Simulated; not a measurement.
## Sn2Pt: the effect of functional

Sn2Pt:

```
CELL_PARAMETERS angstrom
0.00000 3.25477 3.25477
3.25477 0.00000 3.25477
3.25477 3.25477 0.00000
ATOMIC_POSITIONS crystal
Pt 0.00000 0.00000 0.00000
Sn 0.75000 0.75000 0.75000
Sn 0.25000 0.25000 0.25000
```

The cell isn't the ideal one: volume scaled by 1.04.

Alike in all runs:

| Item | Value |
| --- | --- |
| Program | unnamed code |
| Task | single point |
| Potentials or basis | built-in PAW |
| k mesh | 7 × 7 × 7 |
| Occupations | fermi-dirac, width 0.05 eV |
| Spin | no spin polarisation |

Task: One run gave: pressure -4.9 GPa. Which functional did it use?
A. PBE
B. LDA
C. PBEsol
D. r2SCAN

Result: B.

```csv
functional,cutoff,pressure (GPa)
LDA,420 eV (not typed: the program's choice for these potentials),-4.9
PBE,420 eV (not typed: the program's choice for these potentials),2.0
PBEsol,420 eV (not typed: the program's choice for these potentials),-2.5
r2SCAN,500 eV (not typed: the program's choice for these potentials),-1.2
```

Caveats: the PAW data sets come from PBE, with cores solved anew for the run's functional, which leaves a small shift of forces and pressure (some runs).

Wall times with 3 atoms in the input: LDA single point, 1.1 s; PBEsol single point, 1.2 s; PBE single point, 1.6 s; r2SCAN single point, 2.9 s. They ran on 2 threads of Arm Neoverse V2. Each time covers all that its run computed. The hosts were shared with other jobs. The program was a development build.
